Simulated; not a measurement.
# k/cubic_perovskite: the cell at several levels of theory

Cell and atoms of k/cubic_perovskite built on the cubic perovskite A host prototype are relaxed in turn with PBE, r2SCAN and PBEsol. This is a trial cell built on a prototype, not taken from a measured structure, and it needn't be the compound's ground state.

Program: an electronic-structure code. PAW datasets, plane waves, zero pressure. These are computed values for a spin-unpolarised cell that may be hypothetical; none is a measurement.

**The experiment to reproduce.**

From “Glass-like thermal conductivity in SrTiO3 thermoelectrics induced by A-site vacancies”, 2014, arxiv:1411.0410, for a ceramic of SrTiO3 at 300 K: lattice constant a 3.9052 ± 0.0001 Å.

How close the calculation comes is told below.

### Step 1. The system as given

It is cubic, Pm-3m (No. 221); a = 3.913 Å in the conventional setting, 11.98 Å³ an atom. Around Sr lie 12 O at 2.77 Å; around Ti lie 6 O at 1.96 Å; around O lie 2 Ti at 1.96 Å and 4 Sr at 2.77 Å.

As a file:

```xyz
5
Lattice="3.9127 0.0000 0.0000 0.0000 3.9127 0.0000 0.0000 0.0000 3.9127" Properties=species:S:1:pos:R:3 pbc="T T T"
Sr    0.0000    0.0000    0.0000
Ti    1.9564    1.9564    1.9564
O     1.9564    0.0000    1.9564
O     1.9564    1.9564    0.0000
O     0.0000    1.9564    1.9564
```

### Step 2. Relaxing with PBE

Input file input.yaml:

```yaml
crystal:
  lattice:
    - [3.91270131, 0.0, 0.0]
    - [0.0, 3.91270131, 0.0]
    - [0.0, 0.0, 3.91270131]
  atoms:
    - { symbol: Sr, position: [0.0, 0.0, 0.0] }
    - { symbol: Ti, position: [0.5, 0.5, 0.5] }
    - { symbol: O, position: [0.5, 0.0, 0.5] }
    - { symbol: O, position: [0.5, 0.5, 0.0] }
    - { symbol: O, position: [0.0, 0.5, 0.5] }
kpoints:
  mp_grid: { grid: [6, 6, 6] }
hamiltonian:
  xc: pbe
scf:
  occupations: { method: fermi_dirac, width: 0.02 }
relax:
  f_tol: 0.005
  cell: {}
output:
  write_density: true
  write_potential: true
  elf: true
  volumetric_format: npy
```

Command:

```bash
$ dft run input.yaml --threads 2 --pin off --max-ram 29491MiB --backend cpu --events-out ev --progress --plain --runs-dir out
```

Log:

```text
Engine: dft, x86_64-unknown-linux-gnu
Pseudopotentials: kind: paw
Pseudopotential: Sr, paw, valence charge 10, recommended cutoff 420 eV (normal), Sr.paw
Pseudopotential: Ti, paw, valence charge 12, recommended cutoff 420 eV (normal), Ti.paw
Pseudopotential: O, paw, valence charge 6, recommended cutoff 420 eV (normal), O.paw
Functional definition: PBE
  parameter kappa = 0.804
  parameter beta = 0.06672455060314922
  exchange = pbe_x(kappa = kappa, mu = beta*pi^2/3)
  correlation = pbe_c(beta = beta)
Crystal: 5 atoms, lattice volume = 59.900 Å³
Basis set: ecut = 420 eV, 1189 PW (Γ), exchange–correlation on 54×54×54 points (8 copies of the dense FFT grid, shifted against one another)
Bands: 25, of which v1, the nominal top of the filled ones, is band 20 counted from 1 (19 counted from 0)
Symmetry: 48 space group operations
Space group: Pm-3m (ITA 221), of the structure as read, at distance tolerance 3.9e-5 Å
k-points: 20 of 216
Non-local potential: Sr, projectors of the file, l = 0: 3, l = 1: 2, l = 2: 2
Non-local potential: Ti, projectors of the file, l = 0: 3, l = 1: 2, l = 2: 3, l = 3: 1
Non-local potential: O, projectors of the file, l = 0: 2, l = 1: 2, l = 2: 1
PAW form: soft (Blöchl's): semilocal exchange-correlation on the pseudo side does not see the compensation charge
PAW one-centre angular grid: Sr, 110 points (default); XC on 64 Gauss nodes
PAW one-centre angular grid: Ti, 590 points (default); XC on 64 Gauss nodes
PAW one-centre angular grid: O, 110 points (default); XC on 64 Gauss nodes
Initial density: superposition of atomic densities (neutral atoms: chi_scale 0, normalization atom), corrected by the library's trained network
Initial wavefunctions: pseudopotential atomic-orbital guess
Functional: x = pbe(κ = 0.804, μ = 0.2195149727645171), c = pbe(β = 0.06672455060314922)
SCF iter   1: F=—  HF=-7754.473883 eV  |F-HF|=—  |Δ(HF+E_count)|=         —  Δρ=1.97e-3  dr2=1.32e-3  ethr=1.77e-3  ⟨swp⟩=7.5  Hψ=2666  notcnv=0
preconditioner: auto → Resta (q_TF=auto, 2.551 Å⁻¹)  ε∞=5.6  [insulator: Δε(μ)=1.857 eV  Ē_g=12.212 eV  σ=0.020 eV  W_gap=1.00  n_scr=18 (ndim 8)  ℏωp=26.3 eV  f_vac=0.000  D(μ)=0.00/eV (n_scr^D=0)  ε∞_Penn≈5.6]
SCF iter   2: F=—  HF=-7754.476248 eV  |F-HF|=—  |Δ(HF+E_count)|=   2.37e-3  Δρ=9.18e-4  dr2=2.16e-4  ethr=3.29e-6  ⟨swp⟩=3.4  Hψ=1132  notcnv=0  defer=9
SCF iter   3: F=—  HF=-7754.476367 eV  |F-HF|=—  |Δ(HF+E_count)|=   1.18e-4  Δρ=2.31e-4  dr2=1.95e-5  ethr=5.41e-7  ⟨swp⟩=2.5  Hψ=700  notcnv=0  defer=11
SCF iter   4: F=—  HF=-7754.475755 eV  |F-HF|=—  |Δ(HF+E_count)|=   6.12e-4  Δρ=6.46e-5  dr2=2.99e-6  ethr=4.87e-8  ⟨swp⟩=2.0  Hψ=874  notcnv=0  defer=10
SCF iter   5: F=—  HF=-7754.475754 eV  |F-HF|=—  |Δ(HF+E_count)|=   2.07e-7  Δρ=2.32e-5  dr2=4.56e-7  ethr=7.47e-9  ⟨swp⟩=1.9  Hψ=511  notcnv=0  defer=10
SCF iter   6: F=-7754.475754 eV  HF=-7754.475754 eV  |F-HF|=2.93e-8  |Δ(HF+E_count)|=   4.51e-8  Δρ=5.25e-6  dr2=3.80e-8  ethr=2.50e-10  ⟨swp⟩=9.6  Hψ=3421  notcnv=0
SCF 1 converged in 6 iterations: F = -7754.475754 eV  dr2 = 3.80e-8
relax step   1: F+E_penalty+E_count = -7754.47575427 eV  Δ(F+E_penalty+E_count) = +0.000e0 eV  max|allowed force component| = 1.097e-29 eV/Å  Δτ_max = 0.0000 Å  P = +3.221 GPa  Ω = 59.900 Å³  (6 SCF iters, dr2 threshold 1.00e-7 eV, accepted)
Crystal: 5 atoms, lattice volume = 60.876 Å³
Basis set: ecut = 420 eV, 1213 PW (Γ), exchange–correlation on 54×54×54 points (8 copies of the dense FFT grid, shifted against one another)
Initial density: handed on by an earlier stage of this run
Initial wavefunctions: those handed on with the density
iter 1 solved again at ethr=4.67e-6 eV; its pass at ethr=3.10e-3 eV (dr2=1.87e-3 eV) is discarded
SCF iter   1: F=—  HF=-7754.483641 eV  |F-HF|=—  |Δ(HF+E_count)|=         —  Δρ=2.09e-3  dr2=2.00e-3  ethr=4.67e-6  ⟨swp⟩=2.0  Hψ=2737  notcnv=0
preconditioner: auto → Resta (q_TF=auto, 2.544 Å⁻¹)  ε∞=5.6  [insulator: Δε(μ)=1.824 eV  Ē_g=12.105 eV  σ=0.020 eV  W_gap=1.00  n_scr=18 (ndim 8)  ℏωp=26.1 eV  f_vac=0.000  D(μ)=0.00/eV (n_scr^D=0)  ε∞_Penn≈5.6]
SCF iter   2: F=—  HF=-7754.483275 eV  |F-HF|=—  |Δ(HF+E_count)|=   3.66e-4  Δρ=6.69e-4  dr2=2.21e-4  ethr=4.67e-6  ⟨swp⟩=2.0  Hψ=785  notcnv=0
SCF iter   3: F=—  HF=-7754.482633 eV  |F-HF|=—  |Δ(HF+E_count)|=   6.42e-4  Δρ=2.43e-4  dr2=3.13e-5  ethr=5.53e-7  ⟨swp⟩=2.1  Hψ=757  notcnv=0
iter 4 did not close the SCF: its close was put off for the readings that it lacked (scf_convergence_deferred on its scf_iter line)
SCF iter   4: F=-7754.482641 eV  HF=-7754.482641 eV  |F-HF|=4.46e-7  |Δ(HF+E_count)|=   7.93e-6  Δρ=4.10e-5  dr2=4.34e-7  ethr=7.83e-8  ⟨swp⟩=3.0  Hψ=972  notcnv=0
iter 5 did not close the SCF: its close was put off for the readings that it lacked (scf_convergence_deferred on its scf_iter line)
SCF iter   5: F=-7754.482641 eV  HF=-7754.482641 eV  |F-HF|=3.94e-8  |Δ(HF+E_count)|=   5.17e-7  Δρ=7.89e-6  dr2=3.31e-8  ethr=1.09e-9  ⟨swp⟩=2.0  Hψ=760  notcnv=0
SCF iter   6: F=-7754.482641 eV  HF=-7754.482641 eV  |F-HF|=2.31e-9  |Δ(HF+E_count)|=   4.71e-8  Δρ=1.77e-6  dr2=2.30e-9  ethr=8.27e-11  ⟨swp⟩=6.7  Hψ=3173  notcnv=0
SCF 2 converged in 6 iterations: F = -7754.482641 eV  dr2 = 2.30e-9
relax step   2: F+E_penalty+E_count = -7754.48264131 eV  Δ(F+E_penalty+E_count) = -6.887e-3 eV  max|allowed force component| = 1.081e-29 eV/Å  Δτ_max = 0.0000 Å  P = +0.233 GPa  Ω = 60.876 Å³  energy of the carried Pulay correction = -3.511e-3 eV  (6 SCF iters, dr2 threshold 5.00e-7 eV, accepted)
Crystal: 5 atoms, lattice volume = 60.954 Å³
iter 1 solved again at ethr=2.95e-8 eV; its pass at ethr=3.10e-3 eV (dr2=1.18e-5 eV) is discarded
SCF iter   1: F=—  HF=-7754.483059 eV  |F-HF|=—  |Δ(HF+E_count)|=         —  Δρ=1.49e-4  dr2=9.73e-6  ethr=2.95e-8  ⟨swp⟩=2.0  Hψ=2610  notcnv=0
preconditioner: auto → Resta (q_TF=auto, 2.543 Å⁻¹)  ε∞=5.6  [insulator: Δε(μ)=1.839 eV  Ē_g=12.104 eV  σ=0.020 eV  W_gap=1.00  n_scr=18 (ndim 8)  ℏωp=26.1 eV  f_vac=0.000  D(μ)=0.00/eV (n_scr^D=0)  ε∞_Penn≈5.6]
SCF iter   2: F=—  HF=-7754.482423 eV  |F-HF|=—  |Δ(HF+E_count)|=   6.36e-4  Δρ=6.28e-5  dr2=1.93e-6  ethr=2.43e-8  ⟨swp⟩=2.0  Hψ=900  notcnv=0
SCF iter   3: F=—  HF=-7754.482422 eV  |F-HF|=—  |Δ(HF+E_count)|=   1.01e-7  Δρ=1.67e-5  dr2=1.44e-7  ethr=4.83e-9  ⟨swp⟩=2.6  Hψ=772  notcnv=0
iter 4 did not close the SCF: its close was put off for the readings that it lacked (scf_convergence_deferred on its scf_iter line)
SCF iter   4: F=-7754.482423 eV  HF=-7754.482423 eV  |F-HF|=2.02e-9  |Δ(HF+E_count)|=   4.46e-8  Δρ=5.27e-6  dr2=1.67e-8  ethr=3.60e-10  ⟨swp⟩=2.4  Hψ=760  notcnv=0
iter 5 did not close the SCF: its close was put off for the readings that it lacked (scf_convergence_deferred on its scf_iter line)
SCF iter   5: F=-7754.482423 eV  HF=-7754.482423 eV  |F-HF|=1.46e-11  |Δ(HF+E_count)|=   8.50e-9  Δρ=1.40e-6  dr2=7.39e-10  ethr=4.17e-11  ⟨swp⟩=2.0  Hψ=795  notcnv=0
SCF iter   6: F=-7754.482423 eV  HF=-7754.482423 eV  |F-HF|=7.28e-12  |Δ(HF+E_count)|=  3.07e-10  Δρ=3.36e-7  dr2=7.00e-11  ethr=1.85e-12  ⟨swp⟩=5.2  Hψ=2699  notcnv=0
SCF 3 converged in 6 iterations: F = -7754.482423 eV  dr2 = 7.00e-11
relax step   3: F+E_penalty+E_count = -7754.48242255 eV  Δ(F+E_penalty+E_count) = +2.188e-4 eV  max|allowed force component| = 6.342e-30 eV/Å  Δτ_max = 0.0000 Å  P = +0.006 GPa  Ω = 60.954 Å³  energy of the carried Pulay correction = -3.787e-3 eV  (6 SCF iters, dr2 threshold 1.36e-7 eV, accepted)
[... 10 lines left out ...]
relax step   4: F+E_penalty+E_count = -7754.48678168 eV  Δ(F+E_penalty+E_count) = -4.359e-3 eV  max|allowed force component| = 7.701e-30 eV/Å  Δτ_max = 0.0000 Å  P = +0.127 GPa  Ω = 60.954 Å³  stress off target by 1.27e-1 GPa  SCF on the basis re-selected at this cell (its energy is not comparable with the rows above)  (6 SCF iters)
[... 13 lines left out ...]
relax step   5: F+E_penalty+E_count = -7754.48664542 eV  Δ(F+E_penalty+E_count) = +1.363e-4 eV  max|allowed force component| = 1.117e-29 eV/Å  Δτ_max = 0.0000 Å  P = +0.004 GPa  Ω = 60.997 Å³  energy of the carried Pulay correction = -1.540e-4 eV  (6 SCF iters, accepted)
iter 1 solved again at ethr=3.59e-7 eV; its pass at ethr=3.10e-3 eV (dr2=1.43e-4 eV) is discarded
SCF iter   1: F=—  HF=-7754.487686 eV  |F-HF|=—  |Δ(HF+E_count)|=         —  Δρ=3.77e-5  dr2=3.40e-7  ethr=3.59e-7  ⟨swp⟩=3.8  Hψ=4036  notcnv=0
preconditioner: auto → Resta (q_TF=auto, 2.543 Å⁻¹)  ε∞=5.6  [insulator: Δε(μ)=1.841 eV  Ē_g=12.100 eV  σ=0.020 eV  W_gap=1.00  n_scr=18 (ndim 8)  ℏωp=26.0 eV  f_vac=0.000  D(μ)=0.00/eV (n_scr^D=0)  ε∞_Penn≈5.6]
SCF iter   2: F=—  HF=-7754.487046 eV  |F-HF|=—  |Δ(HF+E_count)|=   6.39e-4  Δρ=1.58e-5  dr2=4.85e-8  ethr=8.49e-10  ⟨swp⟩=3.0  Hψ=1024  notcnv=0
SCF iter   3: F=—  HF=-7754.487047 eV  |F-HF|=—  |Δ(HF+E_count)|=   2.13e-7  Δρ=1.07e-5  dr2=2.26e-8  ethr=1.21e-10  ⟨swp⟩=1.1  Hψ=501  notcnv=0
SCF iter   4: F=—  HF=-7754.487047 eV  |F-HF|=—  |Δ(HF+E_count)|=   1.77e-7  Δρ=6.05e-7  dr2=1.55e-10  ethr=5.64e-11  ⟨swp⟩=2.1  Hψ=794  notcnv=0
SCF iter   5: F=—  HF=-7754.487047 eV  |F-HF|=—  |Δ(HF+E_count)|=  3.09e-11  Δρ=3.20e-7  dr2=5.48e-11  ethr=1.00e-12  ⟨swp⟩=1.4  Hψ=551  notcnv=0
SCF iter   6: F=-7754.487047 eV  HF=-7754.487047 eV  |F-HF|=4.55e-12  |Δ(HF+E_count)|=  2.91e-11  Δρ=1.28e-7  dr2=6.55e-12  ethr=1.00e-12  ⟨swp⟩=6.0  Hψ=2263  notcnv=0
SCF 6 converged in 6 iterations: F = -7754.487047 eV  dr2 = 6.55e-12
relax step   6: F+E_penalty+E_count = -7754.48704685 eV  Δ(F+E_penalty+E_count) = -4.014e-4 eV  max|allowed force component| = 1.663e-29 eV/Å  Δτ_max = 0.0000 Å  P = +0.006 GPa  Ω = 60.997 Å³  stress off target by 5.59e-3 GPa  SCF on the basis re-selected at this cell (its energy is not comparable with the rows above)  (6 SCF iters)
basis re-selected at this cell: Δ(F+E_penalty+E_count) = -4.014e-4 eV, ΔP = +0.002 GPa vs the last step (what re-selecting the basis moved, of the pressure what is left beyond the Pulay correction that the steps carried, after the strain that the cell walked since its last selection, with what the two solves' SCF thresholds leave and, on support functions, any second-order correction that the steps lacked; it is no measure of the basis error at this ecutwfc). This SCF's stress stands 5.59e-3 GPa from its target on what of the cell is left free (relax.cell.stress_tol is 5.00e-2 GPa) and its largest allowed force component is 1.66e-29 eV/Å (relax.f_tol is 5.00e-3 eV/Å): within both
SCF converged after 6 iterations
Free energy (F): -7754.487047 eV
Harris-Foulkes:  -7754.487047 eV  (|F-HF|=4.55e-12)
Internal energy: -7754.487047 eV  (E = F + TS)
E sigma→0 (E₀):  -7754.487047 eV
Fermi energy:    10.582850 eV
--- Per-component energies (eV) ---
  E_band       = -218.272168
  E_kinetic    = 1045.747593
  E_local      = -2414.608854  (includes V_loc(G=0)·N_el)
  E_nonlocal   = 347.836672
  E_hartree    = 844.074850
  E_xc         = -495.949613
  E_vxc        = -571.535972  (∫ρ·V_xc dr)
  E_paw        = -4213.381961  (= ΣΔE_a)
  E_vpaw       = -313.868727  (= ΣTr[D̂ρ^β])
  E_aug_tail   = 0.007474  (compensation charges beyond the density's cutoff)
  E_ewald      = -2868.213210
  E_smearing   = -0.000000  (= −TS)
  E_closure    = 0.000000  (closes the sum)
  Σ components = -7754.487047   (vs F -7754.487047, Δ=0.00e0)
--- Forces (eV/Å), atoms counted from 1 ---
  atom   1  Sr     0.00000000    -0.00000000     0.00000000
  atom   2  Ti     0.00000000     0.00000000    -0.00000000
  atom   3  O      0.00000000     0.00000000     0.00000000
  atom   4  O      0.00000000     0.00000000     0.00000000
  atom   5  O      0.00000000    -0.00000000     0.00000000
  max |Σ_I F_I| component: 3.26e-29 eV/Å
--- Stress (GPa, compression-positive) ---
        0.005588      -0.000000      -0.000000
       -0.000000       0.005588       0.000000
       -0.000000       0.000000       0.005588
  P = ⅓ Tr σ = 0.0056 GPa (0.056 kbar)
--- Band table (eV; the first three rows and the last of 20) ---
  k-point 0: bands = ["-46.8350", "-23.1298", "-23.0801", "-23.0801", "-23.0801", "-7.6713", "-6.7086", "-6.7086", "-5.1174", "-5.1174", "-5.1174", "6.8672", "6.8672", "6.8672", "8.5274", "8.5274", "8.5274", "9.3007", "9.3007", "9.3007", "11.5000", "11.5000", "11.5000", "13.8360", "13.8360"]
  k-point 1: bands = ["-46.8347", "-23.1637", "-23.0794", "-23.0794", "-23.0566", "-7.6859", "-6.7071", "-6.6995", "-5.1067", "-5.1067", "-4.9528", "6.5276", "6.8555", "6.8555", "8.2010", "8.2010", "8.3103", "8.5659", "9.1570", "9.1570", "11.5373", "12.0487", "12.0487", "13.8394", "14.5574"]
  k-point 2: bands = ["-46.8342", "-23.2097", "-23.0781", "-23.0781", "-23.0312", "-7.7964", "-6.6812", "-6.5479", "-5.0850", "-5.0850", "-4.6827", "5.8049", "6.8511", "6.8511", "7.5895", "7.6389", "7.6389", "7.9298", "8.9965", "8.9965", "11.6146", "12.9392", "12.9392", "13.8443", "15.5604"]
  k-point 19: bands = ["-46.8317", "-23.1373", "-23.1373", "-23.1373", "-23.0756", "-6.3861", "-6.3861", "-6.3861", "-5.3593", "-5.3593", "-5.3593", "5.0880", "5.5859", "5.5859", "6.0057", "6.0057", "6.0057", "9.6593", "9.6593", "9.6593", "13.9960", "13.9960", "13.9960", "16.5425", "16.5425"]
--- Relaxed structure (4 steps of the walk, 4 accepted, 2 SCFs on fresh bases) ---
  F+E_penalty+E_count = -7754.48704685 eV   max|allowed force component| = 1.663e-29 eV/Å   (the final SCF, on the basis selected at the relaxed cell)
  cell:  # Å, volume = 60.9971 Å³
    - [3.9364351340366905, 2.728400754548584e-34, 6.419766481290786e-35]
    - [2.728400754548584e-34, 3.9364351340366905, -3.209883240645393e-35]
    - [6.419766481290786e-35, -3.209883240645393e-35, 3.9364351340366905]
  atoms:
    - { symbol: Sr, position: [9.325359069829595e-37, -1.2818362983594865e-37, 2.563672596674205e-38] }
    - { symbol: Ti, position: [0.5, 0.5, 0.5] }
    - { symbol: O, position: [0.5, 1.2818362983187702e-37, 0.5] }
    - { symbol: O, position: [0.5, 0.5, -3.8455088948014373e-38] }
    - { symbol: O, position: [-5.896446972093712e-37, 0.5, 0.5] }
```

Wall time 5.9 s (2 threads of AMD EPYC 7R13 (Zen 3), shared host); peak memory 0.48 GiB.

Ionic steps:

| step | energy change (meV/atom) | largest force (eV/Å) | pressure (GPa) | volume (Å³/atom) |
| --- | --- | --- | --- | --- |
| 1 | 0.0 | 0.0000 | 3.22 | 11.980 |
| 2 | -1.4 | 0.0000 | 0.23 | 12.175 |
| 3 | -1.3 | 0.0000 | 0.01 | 12.191 |
| 4 | -2.2 | 0.0000 | 0.13 | 12.191 |
| 5 | -2.2 | 0.0000 | 0.00 | 12.199 |
| 6 | -2.3 | 0.0000 | 0.01 | 12.199 |

Steps 4, 6 solve the same cell on a plane-wave basis chosen anew, so the energy can jump there without a move.

The table lists every geometry solved, with passes on a fresh basis, whose energies don't compare exactly with the rows above.

```
                       before   after   change
                a (Å)   3.913   3.936  +0.61 %
     volume (Å³/atom)  11.980  12.199  +1.83 %
shortest distance (Å)   1.956   1.968  +0.61 %
          space group   Pm-3m   Pm-3m     same
```

Density in a lattice plane of the grid's cell (edges 3.94 and 3.94 Å, at 0.500 of the third edge), which holds Ti and O.

Values in e/Å³, 12 rows by 12 columns:
```
 0.04  0.05  0.10  0.27  1.09  3.47  5.35  3.47  1.09  0.27  0.10  0.05
 0.10  0.10  0.10  0.18  0.51  1.20  1.77  1.20  0.51  0.18  0.10  0.10
 0.33  0.27  0.18  0.16  0.27  0.51  0.68  0.51  0.27  0.16  0.18  0.27
 1.58  1.09  0.51  0.27  0.53  1.78  2.91  1.78  0.53  0.27  0.51  1.09
 5.30  3.47  1.20  0.51  1.78  5.75  8.12  5.75  1.78  0.51  1.20  3.47
 7.66  5.35  1.77  0.68  2.91  8.12 10.02  8.12  2.91  0.68  1.77  5.35
 5.30  3.47  1.20  0.51  1.78  5.75  8.12  5.75  1.78  0.51  1.20  3.47
 1.58  1.09  0.51  0.27  0.53  1.78  2.91  1.78  0.53  0.27  0.51  1.09
 0.33  0.27  0.18  0.16  0.27  0.51  0.68  0.51  0.27  0.16  0.18  0.27
 0.10  0.10  0.10  0.18  0.51  1.20  1.77  1.20  0.51  0.18  0.10  0.10
 0.04  0.05  0.10  0.27  1.09  3.47  5.35  3.47  1.09  0.27  0.10  0.05
 0.03  0.04  0.10  0.33  1.58  5.30  7.66  5.30  1.58  0.33  0.10  0.04
```
Columns run along the first of these edges and rows up along the second, over one cell in 12 and 12 even steps from the bottom left corner. Atoms in the plane (fractional): Ti at (0.50, 0.50), O at (0.50, 1.00), O at (1.00, 0.50).

ELF in the same plane.

Ten even steps from ' ' (0.00) to '@' (0.83):
```
        ..==##%%@@@@%%**++**%%@@@@%%##==..      
        ..::++%%@@@@@@@@%%@@@@@@@@%%++::..      
....      ..--**%%@@@@@@@@@@@@@@%%**--..      ..
==--::........--==****######****==--........::--
####**==::..  ......::::::::::......  ..::==**##
@@@@%%##++--..    ..::--==--::..    ..--++##%%@@
@@@@@@@@##==....::==**##%%##**==::....==##@@@@@@
%%@@@@@@%%++::::==####******####==::::++%%@@@@@@
++**%%@@@@**::--**##++::..::++##**--::**@@@@%%**
::==##@@@@**::--**##==      ==##**--::**@@@@##==
++**%%@@@@**::--**##++::..::++##**--::**@@@@%%**
%%@@@@@@%%++::::==####******####==::::++%%@@@@@@
@@@@@@@@##==....::==**##%%##**==::....==##@@@@@@
@@@@%%##++--..    ..::--==--::..    ..--++##%%@@
####**==::..  ......::::::::::......  ..::==**##
==--::........--==****######****==--........::--
....      ..--**%%@@@@@@@@@@@@@@%%**--..      ..
        ..::++%%@@@@@@@@%%@@@@@@@@%%++::..      
        ..==##%%@@@@%%**++**%%@@@@%%##==..      
        ::==##@@@@@@##==::==##@@@@@@##==::      
```
Columns run along the first of these edges and rows up along the second, over one cell in 24 and 20 even steps from the bottom left corner. Atoms in the plane (fractional): Ti at (0.50, 0.50), O at (0.50, 1.00), O at (1.00, 0.50).

Both are smooth fields of the valence electrons: close to the nuclei they are not physical.

Maxima of ELF outside the ion cores: 0.83 in the shell around O, 0.6 Å from O.

### Step 3. r2SCAN: cell and atoms

The cell of step 2 is the starting point.

input.yaml, as its differences from that of step 2:

```diff
@@ -2,5 +2,5 @@
   lattice:
-    - [3.91270131, 0.0, 0.0]
-    - [0.0, 3.91270131, 0.0]
-    - [0.0, 0.0, 3.91270131]
+    - [3.936435134, 0.0, 0.0]
+    - [0.0, 3.936435134, 0.0]
+    - [0.0, 0.0, 3.936435134]
   atoms:
@@ -14,3 +14,3 @@
 hamiltonian:
-  xc: pbe
+  xc: r2scan
 scf:
```

Command:

```bash
$ dft run input.yaml --threads 2 --pin off --max-ram 29491MiB --backend cpu --events-out ev --progress --plain --runs-dir out
```

Log, cut to the lines that bear on the results:

```text
[...]
Pseudopotentials: kind: paw
Pseudopotential: Sr, paw, valence charge 10, recommended cutoff 500 eV (meta_gga), Sr.paw
Pseudopotential: Ti, paw, valence charge 12, recommended cutoff 500 eV (meta_gga), Ti.paw
Pseudopotential: O, paw, valence charge 6, recommended cutoff 500 eV (meta_gga), O.paw
Functional definition: r2SCAN
[...]
Crystal: 5 atoms, lattice volume = 60.997 Å³
[...]
    - [3.906851541773877, 2.246918268451775e-34, 2.5679065925163143e-34]
    - [9.629649721936177e-35, 3.906851541773877, 0.0]
    - [2.5679065925163143e-34, 0.0, 3.906851541773877]
  atoms:
    - { symbol: Sr, position: [-1.3123309960826281e-36, 2.5482155264044422e-37, 1.146696986874096e-37] }
    - { symbol: Ti, position: [0.5, 0.5, 0.5] }
    - { symbol: O, position: [0.5, 3.185269407961509e-38, 0.5] }
    - { symbol: O, position: [0.5, 0.5, -1.2741077631676048e-38] }
    - { symbol: O, position: [2.1659831973759477e-37, 0.5, 0.5] }
```

Wall time 8.1 s (2 threads of AMD EPYC 7R13 (Zen 3), shared host); peak memory 0.63 GiB.

The steps:

| step | energy change (meV/atom) | largest force (eV/Å) | pressure (GPa) | volume (Å³/atom) |
| --- | --- | --- | --- | --- |
| 1 | 0.0 | 0.0000 | -4.06 | 12.199 |
| 2 | -3.6 | 0.0000 | -0.17 | 11.938 |
| 3 | -3.6 | 0.0000 | 0.01 | 11.926 |
| 4 | -3.5 | 0.0000 | 0.01 | 11.926 |

Step 4 solves the same cell on a plane-wave basis chosen anew, so the energy can jump there without a move.

The table lists every geometry solved, with passes on a fresh basis, whose energies don't compare exactly with the rows above.

```
                       before   after   change
                a (Å)   3.936   3.907  -0.75 %
     volume (Å³/atom)  12.199  11.926  -2.24 %
shortest distance (Å)   1.968   1.953  -0.75 %
          space group   Pm-3m   Pm-3m     same
```

(Part 1 of 2 ends here.)
